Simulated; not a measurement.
**Generalised stacking fault in GaAgS2**

Method: DFT PBEsol, scalar-relativistic, plane waves, PAW. Settings: plane waves to 420 eV, k-mesh 5×5×3 (Γ-centred), Gaussian smearing 0.05 eV. No spin polarisation. Energies are free energies at this smearing, counted from the undisturbed cell; pressure is positive in compression.

The starting cell (relaxed at this level; it needn't be the usual structure):

```
Ga Ag S
1.0
    -5.65140    0.00000    0.00000
     0.00000   -5.65140    0.00000
     0.00000    0.00000   10.49742
Ga Ag S
4 4 8
Direct
  0.50000 0.50000 0.93750
  0.00000 0.00000 0.43750
  0.00000 0.50000 0.68750
  0.50000 0.00000 0.18750
  0.00000 0.00000 0.93750
  0.50000 0.50000 0.43750
  0.50000 0.00000 0.68750
  0.00000 0.50000 0.18750
  0.21827 0.25000 0.56250
  0.71827 0.75000 0.06250
  0.25000 0.78173 0.31250
  0.75000 0.28173 0.81250
  0.28173 0.25000 0.06250
  0.78173 0.75000 0.56250
  0.25000 0.71827 0.81250
  0.75000 0.21827 0.31250
```

The cut lies on the cell's a–b face, a (0 0 1) plane (indices in the standard cell, whose axes needn't be the Cartesian ones shown) of area 31.94 Å², between layers 1.31 Å apart. Vector c is tilted by f times 0·a + 1·b (length 5.651 Å) with the atoms' Cartesian places fixed: one unrelaxed fault a cell.

| f | γ (mJ/m²) | shear traction, the slope of γ along the slip (GPa) | gap on the mesh (eV) |
| --- | --- | --- | --- |
| 0.0000 | 0 | 0.0 | 0.93 |
| 0.1000 | 640 | 21.2 | 0.82 |
| 0.2000 | 1989 | 20.9 | 0.62 |
| 0.3000 | 2549 | -1.0 | 0.58 |
| 0.4000 | 2298 | -3.9 | 0.29 |
| 0.5000 | 2229 | 0.0 | 0.03 |

By symmetry 0.6000 repeats 0.4000, 0.8000 repeats 0.2000, 0.7000 repeats 0.3000, 0.9000 repeats 0.1000 in energy, with the opposite slope along the path.

Cost: 6 runs of about 8.5 core-minutes in all, on Intel Xeon Platinum 8581C (Emerald Rapids) (shared hosts).